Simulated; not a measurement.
Sr on a Mg site in MgO

Computed with a plane-wave PAW code (scalar-relativistic, PAW set soft_2): PBE, no spin polarisation, 420 eV cutoff, k-mesh 2×2×2 shifted by half a step.

The relaxed host crystal (Kohn–Sham gap 4.46 eV):

```
Mg O
1.0
     0.00000    2.12679    2.12679
     2.12679    0.00000    2.12679
     2.12679    2.12679    0.00000
Mg O
1 1
Direct
  0.00000 0.00000 0.00000
  0.50000 0.50000 0.50000
```

Supercell of 32 atoms, rows of the matrix [[-1,3,-1],[3,-1,-1],[-1,-1,-1]] times the cell vectors; Sr on a Mg site at (0.000, 0.000, 0.000) in fractions of the cell above. Atoms are relaxed at the host's cell.

**Question.** How does the lattice relax around the defect, and where do the electrons go?

**Answer.** Distances from the Sr atom (Å), by shell of the perfect crystal:

```csv
shell,perfect crystal,"relaxed, charge 0"
6 O,2.13,2.29
```

```csv
charge,gap of the cell on the mesh (eV),carriers
0,5.93,none in the bands
```

On this mesh the host's own supercell has a gap of 5.90 eV.

Formation energy of the neutral defect: 2.60 eV, taking atoms from and to the elements' standard states (no corrections for gases), so it belongs to those chemical potentials alone.

Relaxed cell at charge 0:

```
MgO Sr_Mg charge 0
1.0
     4.2536   -4.2536    4.2536
    -4.2536    4.2536    4.2536
    -4.2536   -4.2536   -4.2536
Sr Mg O
1 15 16
Direct
  0.2500 0.7500 0.0000
  0.5044 0.7500 0.7456
  0.7500 0.7500 0.5000
  0.9956 0.0044 0.0000
  0.2500 0.0044 0.7456
  0.9956 0.7500 0.2544
  0.7500 0.2500 0.0000
  0.5044 0.0044 0.5089
  0.7589 0.0044 0.2544
  0.9956 0.2411 0.7456
  0.5044 0.4956 0.0000
  0.2500 0.2500 0.5000
  0.7411 0.4956 0.7456
  0.5044 0.2589 0.2544
  0.9956 0.4956 0.4911
  0.2500 0.4956 0.2544
  0.2500 0.0193 0.2693
  0.5193 0.0193 0.0000
  0.7500 0.0000 0.7500
  0.0000 0.2500 0.2500
  0.2500 0.2500 0.0000
  0.0000 0.0000 0.5000
  0.7500 0.5000 0.2500
  0.5000 0.2500 0.7500
  0.7500 0.2500 0.5000
  0.9807 0.4807 0.0000
  0.5193 0.7500 0.2693
  0.2500 0.4807 0.7307
  0.7500 0.7500 0.0000
  0.5000 0.5000 0.5000
  0.9807 0.7500 0.7307
  0.2500 0.7500 0.5000
```

Caveats: semilocal functionals make gaps too small, which shifts levels too; small supercell, so energies and levels can be off by tenths of an eV; the atoms kept the symmetry of the start, so a distorted state could lie lower.

Strontium behaves here as an isovalent, oversized substituent. Sr²⁺ replaces Mg²⁺ without needing charge compensation, so the neutral cell has filled oxygen-derived valence bands, an empty conduction band and no carriers. The main response is elastic: the larger ion pushes its six oxygen neighbours from 2.13 to 2.29 Å. That is still well short of the Sr–O distance in rocksalt SrO, so the stiff MgO lattice accommodates the misfit only in part and Sr remains compressed.

The 2.60 eV cost probably reflects mainly this strain, since MgO and SrO have similar formation enthalpies and the exchange of one metal for the other should otherwise nearly balance. The change in cell gap from 5.90 to 5.93 eV is no evidence of real gap widening: the shifted mesh misses Γ, where MgO has its band edges, which is also why both values exceed the host's 4.46 eV. Solubility would have to be judged against SrO as the competing phase, not metallic Sr.

Timing: 4 of the runs behind this (inputs of 2 to 32 atoms) took 0.62 to 8.6 s of wall time each, on 8 threads of Arm Neoverse V1. Among them: PBE cell relaxation (2 atoms), 1.8 s; PBE single point (32 atoms), 2.1 s; PBE relaxation (32 atoms), 8.6 s. Launch command: `dft run input.yaml --threads 8 --pin off --max-ram 16384MiB --backend cpu --events-out ev --progress --plain --runs-dir out`. Each time covers all that its run computed. The machines were shared with other jobs. The program was a development build.
